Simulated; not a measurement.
## Ga2O3: comparing deformations

Method: DFT PBE, scalar-relativistic, plane waves, PAW. Settings: plane waves to 420 eV, k-mesh 6×6×6 (Γ-centred), Gaussian smearing 0.05 eV. No spin polarisation. Energies are free energies at this smearing, counted from the undisturbed cell; pressure is positive in compression.

The undisturbed cell (relaxed at this level; this form isn't the usual structure):

```
CELL_PARAMETERS angstrom
2.52872 1.45996 4.54104
-2.52872 1.45996 4.54104
0.00000 -2.91992 4.54104
ATOMIC_POSITIONS crystal
Ga 0.35587 0.35587 0.35587
Ga 0.14413 0.14413 0.14413
Ga 0.64413 0.64413 0.64413
Ga 0.85587 0.85587 0.85587
O 0.55317 0.94683 0.25000
O 0.25000 0.55317 0.94683
O 0.94683 0.25000 0.55317
O 0.44683 0.05317 0.75000
O 0.75000 0.44683 0.05317
O 0.05317 0.75000 0.44683
```

The cell is strained by ε times a Voigt pattern (xx, yy, zz, yz, xz, xy; engineering shear) with fractional coordinates fixed. τ = (1/V0) dE/dε comes from the stress tensor. Of each scan, only the three points used here are listed.

| pattern | ε | τ (GPa) |
| --- | --- | --- |
| (0, 0, 0, 1, 0, 0) | -0.0150 | -1.33 |
| (0, 0, 0, 1, 0, 0) | 0.0000 | 0.00 |
| (0, 0, 0, 1, 0, 0) | 0.0150 | 1.32 |
| (1, 1, 0, 0, 0, 0) | -0.0250 | -28.93 |
| (1, 1, 0, 0, 0, 0) | 0.0000 | -0.07 |
| (1, 1, 0, 0, 0, 0) | 0.0250 | 23.51 |
| (0, 0, 1, 0, 0, 0) | -0.0250 | -8.98 |
| (0, 0, 1, 0, 0, 0) | 0.0000 | 0.00 |
| (0, 0, 1, 0, 0, 0) | 0.0250 | 8.02 |

Problem. Which constants do the scans give, and which deformation costs least for the same size of strain tensor?

Solution. The slope dτ/dε at zero (parabola through three points) is pᵀCp: (0, 0, 0, 1, 0, 0) gives C44 = 88 GPa; (1, 1, 0, 0, 0, 0) gives C11 + C22 + 2 C12 = 1049 GPa; (0, 0, 1, 0, 0, 0) gives C33 = 340 GPa. The size of the strain tensor, ε:ε, is ε² times 0.5, 2.0, 1.0. Per unit of it the stiffnesses are 177, 524, 340 GPa, so (0, 0, 0, 1, 0, 0) is the softest of these: at ε:ε = (1 %)² the quadratic term costs 0.56 meV/atom against 1.65 for the stiffest. These are clamped-ion values.

Forces appear on the atoms along this scan, and letting them relax would lower the energy and soften the response.

Time and hardware: 34 of the runs behind this (PBE single point; inputs of 10 atoms) needed 4.7 to 24 s of wall time each (median 5.4 s), on 2 threads of various Arm Neoverse and Intel Xeon processors. Launch command: `dft run input.yaml --threads 2 --pin off --max-ram 5120MiB --backend cpu --events-out ev --progress --plain --runs-dir out`. The hosts were shared, so the times are rough. The program was a development build.
